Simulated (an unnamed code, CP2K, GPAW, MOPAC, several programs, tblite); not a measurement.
## Many methods on one cell: CdPdF6 (R-3)

CdPdF6 (started from an entry of an open crystallographic database), relaxed with r2SCAN in the unnamed code, was computed with several methods. It is trigonal, R-3 (No. 148); a = 5.085 Å, c = 14.463 Å in the conventional setting, 13.49 Å³ an atom. Cd is surrounded by 6 F at 2.23 Å; Pd is surrounded by 6 F at 1.92 Å; F is surrounded by 1 Pd at 1.92 Å and 1 Cd at 2.23 Å. Spin-unpolarised throughout; all numbers are computed.

```cif
data_structure
_symmetry_space_group_name_H-M 'R-3:H'
_symmetry_Int_Tables_number 148
_cell_length_a 5.0847
_cell_length_b 5.0847
_cell_length_c 14.4628
_cell_angle_alpha 90.000
_cell_angle_beta 90.000
_cell_angle_gamma 120.000
_cell_volume 323.82
loop_
_atom_site_label
_atom_site_type_symbol
_atom_site_symmetry_multiplicity
_atom_site_Wyckoff_symbol
_atom_site_fract_x
_atom_site_fract_y
_atom_site_fract_z
_atom_site_occupancy
Cd1 Cd 3 b 0.33333 0.66667 0.16667 1
Pd1 Pd 3 a 0.00000 0.00000 0.00000 1
F1 F 18 f 0.31171 0.01269 0.07754 1
```

Gaps and times are for a single point on this cell; volume and bulk modulus come from each method's own relaxation or energy curve at fixed shape, which is too stiff where a cell has free coordinates or axes. Times are rough, from shared hosts (Arm Neoverse V1), and each method has its own mesh and cell size. A double dagger marks a value from a curve with shape and coordinates held. PM7 (MOPAC), GFN1-xTB (tblite), GFN2-xTB (tblite) treat a cluster of cells at its zone centre, which samples few k points: where these miss a band edge, the gap comes out too large for that reason alone. Gaps from k meshes are read at a limited set of points (mesh, symmetry points, PBE's band edges), so each method's own least gap may be somewhat smaller. xTB and the PM methods were fitted mostly to molecules, and can miss a solid's gap by electronvolts. Minimal bases can be far off for gaps. GLLB-SC's gap includes the derivative discontinuity. d marks a direct gap, i an indirect one (no mark: not told apart), a dash a value that wasn't computed or didn't pass its checks.

| method | kind | gap (eV) | own volume (Å³/atom) | bulk modulus (GPa) | atoms computed | processor time |
| --- | --- | --- | --- | --- | --- | --- |
| light PBE (260 eV, its own mesh) | light plane-wave | 1.93 d | – | – | 8 | 2.1 s |
| GFN1-xTB (tblite) | tight binding | 1.74 | 13.52‡ | 71‡ | 96 | – |
| GFN2-xTB (tblite) | tight binding | 2.95 | – | – | 96 | – |
| PBE | semilocal | 1.93 d | 14.71 | 95‡ | 8 | 16 s |
| PBE/SZV (CP2K) | small basis | 1.52 d | – | – | 8 | – |
| r2SCAN | semilocal | 2.37 d | 13.49 | 118‡ | 8 | 34 s |
| PBE/DZVP (CP2K) | small basis | 1.87 d | 14.30‡ | 97‡ | 8 | – |
| GLLB-SC (GPAW) | model potential | 3.42 | – | – | 8 | – |
| PM7 (MOPAC) | semi-empirical | 5.62 | – | – | 96 | – |

Against r2SCAN (2.37 eV) the nearest gap at the points sampled is that of light PBE (260 eV, its own mesh) (-0.44 eV) and the farthest that of PM7 (MOPAC) (+3.25 eV). r2SCAN is only a yardstick of convenience: semilocal gaps usually lie below measured ones, which GLLB-SC and hybrids aim to mend.

Volumes against r2SCAN's: PBE +9.0 %.

The runs are scalar-relativistic, without spin-orbit coupling.
